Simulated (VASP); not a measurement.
# MgSe: convergence, band structure

MgSe, Fm-3m (no. 225), 2 atoms in the cell. RevPBE; PAW potentials Se, Mg (PBE set). VASP 6.6.1.

Wanted: band energies at the path's corners within 0.02 eV; smallest gap over path and mesh within 0.01 eV.

What the run is for: bands; Route: fixed density (ICHARG 11).

Caution: the series after EDIFF ran at its loose choice, so their scatter is partly unfinished convergence.

Band energies at the path's corners: the two highest filled and two next bands alone, counted from the valence top.

POSCAR:
```
MgSe
1.0
    0.0000000000      2.7255000000      2.7255000000
    2.7255000000      0.0000000000      2.7255000000
    2.7255000000      2.7255000000      0.0000000000
Se Mg
1 1
Direct
    0.5000000000      0.5000000000      0.5000000000
    0.0000000000      0.0000000000      0.0000000000
```

The series start from Plane-wave cutoff (eV): 240; k-point mesh: 6 × 6 × 6; Electronic threshold (eV): 1e-6; Precision mode (PREC): Accurate; Bands in all (NBANDS): 16; Aspherical gradient terms in the spheres (LASPH): yes. Each series keeps the choices made before it, and each single choice may use up half of a tolerance. Times cover all steps of a run.

## Plane-wave cutoff (eV)

| Plane-wave cutoff (eV) | Band energies at the path's corners, largest deviation (eV) | Smallest gap over path and mesh (eV) | Time (s) |
|---|---|---|---|
| 170 | 0.046 | 1.875 | 8.3 |
| 210 | 0.012 | 1.906 | 14 |
| 240 | 0.006 | 1.909 | 16 |
| 270 | 0.003 | 1.908 | 18 |
| 340 | 0.001 | 1.907 | 18 |
| 420 | 0.000 | 1.906 | 35 |
| 500 (reference) | 0.000 | 1.906 | 36 |

Chosen: 240, the loosest value from which every tighter one stays within half of the tolerance.

## k-point mesh

| k-point mesh | Band energies at the path's corners, largest deviation (eV) | Smallest gap over path and mesh (eV) | Time (s) |
|---|---|---|---|
| 2 × 2 × 2 | 0.321 | 1.591 | 14 |
| 3 × 3 × 3 | 0.093 | 1.819 | 14 |
| 4 × 4 × 4 | 0.030 | 1.882 | 15 |
| 5 × 5 × 5 | 0.010 | 1.902 | 16 |
| 6 × 6 × 6 | 0.003 | 1.909 | 16 |
| 7 × 7 × 7 | 0.001 | 1.911 | 18 |
| 9 × 9 × 9 (reference) | 0.000 | 1.912 | 19 |

Chosen: 6 × 6 × 6.

## Electronic threshold (eV)

| Electronic threshold (eV) | Band energies at the path's corners, largest deviation (eV) | Smallest gap over path and mesh (eV) | Time (s) |
|---|---|---|---|
| 0.001 | 0.004 | 1.906 | 9.0 |
| 0.0001 | 0.004 | 1.906 | 9.4 |
| 1e-5 | 0.001 | 1.908 | 11 |
| 1e-6 | 0.000 | 1.909 | 11 |
| 1e-7 (reference) | 0.000 | 1.909 | 12 |

Chosen: 0.001.

## Precision mode (PREC)

| Precision mode (PREC) | Band energies at the path's corners, largest deviation (eV) | Smallest gap over path and mesh (eV) | Time (s) |
|---|---|---|---|
| SingleN | 0.012 | 1.894 | 5.5 |
| Normal | 0.000 | 1.906 | 6.6 |
| Accurate (reference) | 0.000 | 1.906 | 9.0 |

Chosen: Normal.

## Bands in all (NBANDS)

| Bands in all (NBANDS) | Band energies at the path's corners, largest deviation (eV) | Smallest gap over path and mesh (eV) | Time (s) |
|---|---|---|---|
| 6 | 0.004 | 1.911 | 4.7 |
| 7 | 0.004 | 1.911 | 4.2 |
| 8 | 0.003 | 1.904 | 4.6 |
| 10 | 0.003 | 1.905 | 4.6 |
| 16 | 0.002 | 1.906 | 6.6 |
| 26 (reference) | 0.000 | 1.907 | 6.9 |

Chosen: 6.

## Aspherical gradient terms in the spheres (LASPH)

| Aspherical gradient terms in the spheres (LASPH) | Band energies at the path's corners, largest deviation (eV) | Smallest gap over path and mesh (eV) | Time (s) |
|---|---|---|---|
| yes | 0.000 | 1.911 | 4.7 |
| no | 0.000 | 1.911 | 2.7 |

Chosen: yes; no would be accurate enough too and is faster here.

## All choices together

| Input | Band energies at the path's corners, largest deviation (eV) | Smallest gap over path and mesh (eV) |
|---|---|---|
| the program's defaults (naive) | 0.033 | 1.876 |
| chosen settings | 0.004 | 1.911 |
| reference settings throughout | 0.000 | 1.910 |

The tolerance is met.

## The input

INCAR.step1:
```
SYSTEM = MgSe
GGA = RE ; ISMEAR = 0
SIGMA = 0.03 ; LWAVE = .FALSE.
LCHARG = .TRUE. ; NBANDS = 6
PREC = Normal ; LASPH = .TRUE.
LREAL = .FALSE. ; ALGO = Normal
EDIFF = 0.001 ; NELM = 120
GGA_COMPAT = .FALSE. ; ENCUT = 240
EFERMI = MIDGAP
```

INCAR.step2, as INCAR.step1 but for:
```
- LCHARG = .TRUE.
+ LCHARG = .FALSE.
+ ICHARG = 11
```

KPOINTS.step1:
```
Automatic mesh
0
Gamma
  6 6 6
  0 0 0
```

KPOINTS.step2:
```
path GXWKGLUWLK,UX
5
line-mode
reciprocal
 0.0000000000  0.0000000000  0.0000000000  G
 0.5000000000  0.0000000000  0.5000000000  X

 0.5000000000  0.0000000000  0.5000000000  X
 0.5000000000  0.2500000000  0.7500000000  W

 0.5000000000  0.2500000000  0.7500000000  W
 0.3750000000  0.3750000000  0.7500000000  K

 0.3750000000  0.3750000000  0.7500000000  K
 0.0000000000  0.0000000000  0.0000000000  G

 0.0000000000  0.0000000000  0.0000000000  G
 0.5000000000  0.5000000000  0.5000000000  L

 0.5000000000  0.5000000000  0.5000000000  L
 0.6250000000  0.2500000000  0.6250000000  U

 0.6250000000  0.2500000000  0.6250000000  U
 0.5000000000  0.2500000000  0.7500000000  W

 0.5000000000  0.2500000000  0.7500000000  W
 0.5000000000  0.5000000000  0.5000000000  L

 0.5000000000  0.5000000000  0.5000000000  L
 0.3750000000  0.3750000000  0.7500000000  K

 0.6250000000  0.2500000000  0.6250000000  U
 0.5000000000  0.0000000000  0.5000000000  X
```

Commands (each step's output is kept before the next begins):
```
cat potpaw_PBE.64/Se/POTCAR potpaw_PBE.64/Mg/POTCAR > POTCAR
cp INCAR.step1 INCAR
cp KPOINTS.step1 KPOINTS
mpirun -np 1 vasp_std > vasp.out
cp INCAR.step2 INCAR
cp KPOINTS.step2 KPOINTS
mpirun -np 1 vasp_std > vasp.out
```

Limits: revPBE gaps are mostly well below measured ones; 5 points a segment give these numbers, but are too few to draw the bands.

The chosen input took VASP 6.6.1 4.7 s on 1 core (Intel Xeon Platinum 8259CL @ 2.50GHz (Skylake/Cascade Lake)), a shared host.

## An input that fails: too few bands

VASP's message: The number of bands is not sufficient to hold all electrons. I am sorry, but this calculation does not make sense. If you want to calculate only selected states, you need to set either EFERMI or EREF. EREF specifies around which energy states are supposed to be calculated. I found NBANDS = 3, NELECT = ….

Changes against the starting input:
```
- NBANDS = 16
- NELM = 120
+ NBANDS = 3
+ NELM = 66
```
